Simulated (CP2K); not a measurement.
# FeO (Wuestite) (Fm-3m) in CP2K: single point with PBE

Aim: the single point of FeO (Wuestite) with PBE.

All numbers are computed with CP2K 2026.2; they aren't measurements. Logs are shortened: lines on timing, memory, paths and dates and some standing lists are left out, and cuts for length are marked.

## 1. The structure

The structure is cubic, space group Fm-3m (No. 225). Conventional cell: a = 4.311 Å, b = 4.311 Å, c = 4.311 Å, α = 90.00°, β = 90.00°, γ = 90.00°. Fe (site symmetry m-3m) is surrounded by 6 O at 2.16 Å. O (site symmetry m-3m) has 6 Fe at 2.16 Å as nearest neighbours.

## 2. Single point, PBE, collinear spin, ferromagnetic start

Input file feo_scf.inp:

```
&GLOBAL
  PROJECT feo_scf
  RUN_TYPE ENERGY_FORCE
  PRINT_LEVEL LOW
&END GLOBAL
&FORCE_EVAL
  METHOD QS
  STRESS_TENSOR ANALYTICAL
  &DFT
    BASIS_SET_FILE_NAME BASIS_MOLOPT
    POTENTIAL_FILE_NAME GTH_POTENTIALS
    UKS T
    MULTIPLICITY 5
    &MGRID
      CUTOFF 600
      REL_CUTOFF 60
      NGRIDS 4
    &END MGRID
    &QS
      METHOD GPW
      EPS_DEFAULT 1.0E-10
    &END QS
    &KPOINTS
      SCHEME MONKHORST-PACK 8 8 8
      GAMMA_CENTERED T
      SYMMETRY T
      SYMMETRY_BACKEND SPGLIB
    &END KPOINTS
    &SCF
      SCF_GUESS ATOMIC
      EPS_SCF 1.0E-6
      MAX_SCF 150
      ADDED_MOS 13 17
      CHOLESKY OFF
      EPS_EIGVAL 1.0E-7
      &DIAGONALIZATION ON
        ALGORITHM STANDARD
      &END DIAGONALIZATION
      &MIXING ON
        METHOD PULAY_MIXING
        ALPHA 0.4
        BETA 1.5
        NBUFFER 6
      &END MIXING
      &SMEAR ON
        METHOD FERMI_DIRAC
        ELECTRONIC_TEMPERATURE 580.23
      &END SMEAR
    &END SCF
    &XC
      &XC_FUNCTIONAL PBE
      &END XC_FUNCTIONAL
    &END XC
    &PRINT
      &KPOINTS ON
      &END KPOINTS
      &MULLIKEN ON
      &END MULLIKEN
      &MO ON
        ENERGIES T
        OCCUPATION_NUMBERS T
        &EACH
          QS_SCF 0
        &END EACH
        ADD_LAST NUMERIC
      &END MO
      &LOWDIN ON
      &END LOWDIN
      &HIRSHFELD ON
        SHAPE_FUNCTION DENSITY
      &END HIRSHFELD
    &END PRINT
  &END DFT
  &SUBSYS
    &CELL
      A 3.0481959123 0.0000000000 0.0000000000
      B 1.5240979562 2.6398150958 0.0000000000
      C 1.5240979562 0.8799383653 2.4888415404
      PERIODIC XYZ
    &END CELL
    &COORD
      SCALED
      Fe  0.0000000000 0.0000000000 0.0000000000
      O   0.5000000000 0.5000000000 0.5000000000
    &END COORD
    &KIND Fe
      BASIS_SET DZVP-MOLOPT-SR-GTH-q16
      POTENTIAL GTH-PBE-q16
      MAGNETIZATION 3.0
    &END KIND
    &KIND O
      BASIS_SET DZVP-MOLOPT-SR-GTH-q6
      POTENTIAL GTH-PBE-q6
    &END KIND
    &PRINT
      &ATOMIC_COORDINATES ON
      &END ATOMIC_COORDINATES
      &CELL ON
      &END CELL
    &END PRINT
  &END SUBSYS
  &PRINT
    &FORCES ON
    &END FORCES
    &STRESS_TENSOR ON
    &END STRESS_TENSOR
  &END PRINT
&END FORCE_EVAL
```

Potentials or basis: GTH_POTENTIALS Fe GTH-PBE-q16, O GTH-PBE-q6; DZVP-MOLOPT-SR-GTH basis.

Run with:

```sh
> OMP_NUM_THREADS=1 cp2k.psmp -i feo_scf.inp -o feo_scf.out
```

feo_scf.out:

```text

 CP2K| version string:                                       CP2K version 2026.2
 CP2K| Input file name                                               feo_scf.inp

 GLOBAL| Force Environment number                                              1
 GLOBAL| Basis set file name                                        BASIS_MOLOPT
 GLOBAL| Potential file name                                      GTH_POTENTIALS
 GLOBAL| MM Potential file name                                     MM_POTENTIAL
 GLOBAL| Coordinate file name                                      __STD_INPUT__
 GLOBAL| Method name                                                        CP2K
 GLOBAL| Project name                                                    feo_scf
 GLOBAL| Run type                                                   ENERGY_FORCE
 GLOBAL| FFT library                                                       FFTW3
 GLOBAL| Diagonalization library                                       ScaLAPACK
 GLOBAL| Cholesky decomposition library                                ScaLAPACK
 GLOBAL| DGEMM library                                                      BLAS
 GLOBAL| Direct generalized diagonalization requested                          F
 GLOBAL| Matrix multiplication library                                 ScaLAPACK
 GLOBAL| Global print level                                                  LOW
 GLOBAL| Total number of message passing processes                             1
 GLOBAL| Number of threads for this process                                    1
 GLOBAL| CPU model name                                                  UNKNOWN

 CELL| Volume [angstrom^3]:                                            20.026895
 CELL| Vector a [angstrom]:       3.048     0.000     0.000   |a| =     3.048196
 CELL| Vector b [angstrom]:       1.524     2.640     0.000   |b| =     3.048196
 CELL| Vector c [angstrom]:       1.524     0.880     2.489   |c| =     3.048196
 CELL| Angle (b,c), alpha [degree]:                                    60.000000
 CELL| Angle (a,c), beta  [degree]:                                    60.000000
 CELL| Angle (a,b), gamma [degree]:                                    60.000000
 CELL| Numerically orthorhombic:                                              NO
 CELL| Periodicity                                                           XYZ

 CELL_REF| Volume [angstrom^3]:                                        20.026895
 CELL_REF| Vector a [angstrom     3.048     0.000     0.000   |a| =     3.048196
 CELL_REF| Vector b [angstrom     1.524     2.640     0.000   |b| =     3.048196
 CELL_REF| Vector c [angstrom     1.524     0.880     2.489   |c| =     3.048196
 CELL_REF| Angle (b,c), alpha [degree]:                                60.000000
 CELL_REF| Angle (a,c), beta  [degree]:                                60.000000
 CELL_REF| Angle (a,b), gamma [degree]:                                60.000000
 CELL_REF| Numerically orthorhombic:                                          NO
 CELL_REF| Periodicity                                                       XYZ

 GENERATE|  Preliminary Number of Bonds generated:                             0
 GENERATE|  Achieved consistency in connectivity generation.

[... 132 lines left out ...]
  Total charge density on r-space grids:        0.0000000135
  Total charge density g-space grids:           0.0000000135

  Overlap energy of the core charge distribution:               0.00000000000000
  Self energy of the core charge distribution:               -242.12694789597893
  Core Hamiltonian energy:                                     68.24357638723804
  Hartree energy:                                              51.14349554261679
  Exchange-correlation energy:                                -16.85975079795639
  Electronic entropic energy:                                  -0.00048039691641
  Fermi energy:                                                 0.42564892896067

  Total energy:                                              -139.60010716276361
  Total energy (extrapolated to T->0):                       -139.59986696430539

 MO| ALPHA EIGENVALUES AND OCCUPATION NUMBERS FOR K POINT 1
 MO|
 MO|  Index      Eigenvalue [a.u.]        Eigenvalue [eV]             Occupation
 MO|      1              -2.964308             -80.662924               1.000000
 MO|      2              -1.630747             -44.374886               1.000000
 MO|      3              -1.629308             -44.335739               1.000000
 MO|      4              -1.629308             -44.335738               1.000000
 MO|      5              -0.306211              -8.332416               1.000000
 MO|      6               0.114765               3.122921               1.000000
[... 439 lines left out ...]
 MO|     25               2.160188              58.781707               0.000000
 MO|     26               2.215865              60.296747               0.000000
 MO| Sum:                                                               8.567401
 MO| E(Fermi):            0.425649 a.u.         11.582496 eV

 [... the levels of further k-points ...]

  Integrated spin density:                                          4.0037402929
  Integrated absolute spin density:                                 4.0066735278

 !-----------------------------------------------------------------------------!
                     Mulliken Population Analysis

 #  Atom  Element  Kind  Atomic population (alpha,beta) Net charge  Spin moment
       1     Fe       1         9.524016     5.783516     0.692468     3.740500
       2     O        2         3.477854     3.214614    -0.692468     0.263240
 # Total charge and spin       13.001870     8.998130     0.000000     4.003740

 !-----------------------------------------------------------------------------!

 !-----------------------------------------------------------------------------!
                           Hirshfeld Charges

  #Atom  Element  Kind  Ref Charge     Population       Spin moment  Net charge
      1       Fe     1      16.000    9.696   6.053            3.643      0.251
      2       O      2       6.000    3.306   2.945            0.361     -0.251

  Total Charge                                                           -0.000
 !-----------------------------------------------------------------------------!

 LOWDIN POPULATION ANALYSIS

 #  Atom  Element  Kind  Atomic population (alpha,beta) Net charge  Spin moment
       1     Fe       1         9.708030     6.028489     0.263481     3.679541
       2     O        2         3.293840     2.969641    -0.263481     0.324199
 # Total charge and spin       13.001870     8.998130    -0.000000     4.003740

 ENERGY| Total FORCE_EVAL ( QS ) energy [hartree]           -139.600113926422068

 FORCES| Atomic forces [hartree/bohr]
 FORCES|   Atom     x               y               z               |f|
 FORCES|      1  9.25502208E-15  2.06653060E-14 -5.16250533E-14   5.63724794E-14
 FORCES|      2  9.19859890E-15 -7.95290423E-15  5.09821132E-15   1.31853959E-14
 FORCES| Sum     1.84536210E-14  1.27124018E-14 -4.65268420E-14
 FORCES| Total atomic force                                       5.16419240E-14

 STRESS| Analytical stress tensor [bar]
 STRESS|                        x                   y                   z
 STRESS|      x       -6.64256262361E+03   1.06762263437E+02   7.55889698028E+01
 STRESS|      y        1.06762263437E+02  -6.76558216785E+03   4.35547715867E+01
 STRESS|      z        7.55889698028E+01   4.35547715867E+01  -6.79664479570E+03
 STRESS| 1/3 Trace                                            -6.73492986239E+03
 STRESS| Determinant                                          -3.05317246540E+11

 STRESS| Eigenvectors and eigenvalues of the analytical stress tensor [bar]
 STRESS|                        1                   2                   3
 STRESS| Eigenvalues  -6.82754672641E+03  -6.82724134440E+03  -6.55000151635E+03
 STRESS|      x          -0.458351934203     -0.351494880239      0.816311737989
 STRESS|      y           0.177605859227      0.863723142016      0.471633854504
 STRESS|      z           0.870844224406     -0.361156037070      0.333461622540
```

Wall time 66 s (1 thread of Arm Neoverse V1, shared host); peak memory 0.29 GiB.

What came out:

| Item | Value |
| --- | --- |
| Free energy | -3798.7123 eV |
| Pressure | -0.7 GPa |
| Net moment | 4.00 μB per cell |
| Absolute moment | 4.01 μB per cell |
| Site moments | Fe +3.74; O +0.26 μB |
| Mulliken charges | Fe +0.69; O -0.69 e |
| Hirshfeld charges | Fe +0.25; O -0.25 e |

Caveat: Mulliken charges move with the basis; the basis of atomic orbitals isn't converged, which shifts pressures, moduli and gaps; a cell with one magnetic atom can't hold antiferromagnetic order, which such compounds often take.
